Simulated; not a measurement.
## Ag: stiffness from a series of strains

```
CELL_PARAMETERS angstrom
2.88620 0.00000 0.00000
-1.44310 2.49952 0.00000
0.00000 0.00000 10.00000
ATOMIC_POSITIONS crystal
Ag 0.33333 0.66667 0.25000
Ag 0.66667 0.33333 0.75000
Ag 0.00000 0.00000 0.00000
Ag 0.00000 0.00000 0.50000
```

Atoms are numbered in the order listed.

The geometry is COD entry 1509194, unchecked; take it as a test cell.

Method: DFT, PBE, all-electron LAPW, scalar-relativistic.

Numerical set-up: a Γ-centred 14×14×4 k mesh, Fermi–Dirac smearing of 0.08 eV, basis error target 0.5 meV/atom, no spin polarisation.

The strain is applied along the Cartesian axes of the cell as listed (γ is the engineering shear, twice εxy = εyz = εzx). Fractional coordinates are held (clamped ions).

σ is the change of stress from the unstrained cell, whose pressure is -0.38 GPa (positive in compression); in σ tension is positive, so slopes are stress–strain coefficients at that pressure. In a metal the k mesh adds noise.

Only quantities that a quadratic follows smoothly over the whole series are listed; rougher ones are left out.

| γ | σxy (GPa) | σyz (GPa) |
| --- | --- | --- |
| -0.0300 | -0.87 | -0.46 |
| -0.0200 | -0.58 | -0.31 |
| -0.0100 | -0.28 | -0.15 |
| 0.0000 | 0.00 | 0.00 |
| 0.0200 | 0.60 | 0.34 |
| 0.0300 | 0.93 | 0.52 |

(1) Fit the series and read off the stiffness at zero strain.

(2) One run, at γ = 0.0100, is withheld. Predict its row.

## Answers

(1) Least-squares fits y = p0 + p1 x + p2 x² to the rows give σxy (GPa): p1 = 29.8, p2 = 27; σyz (GPa): p1 = 16.3, p2 = 29.

(2) The fits give 0.31, 0.17; the run gave 0.29, 0.16.

Time and hardware: 7 timed runs behind this (inputs of 4 atoms) took 1.9 to 7.2 min of wall time each (median 5.9 min), on one thread of Arm Neoverse V1 or Intel Xeon Platinum 8259CL (Skylake/Cascade Lake), where recorded. Launch command of the longest: `dft run input.yaml --threads 1 --pin off --max-ram 4096MiB --backend cpu --events-out ev --progress --plain --runs-dir out`. Some hosts were shared, and the program was a development build.
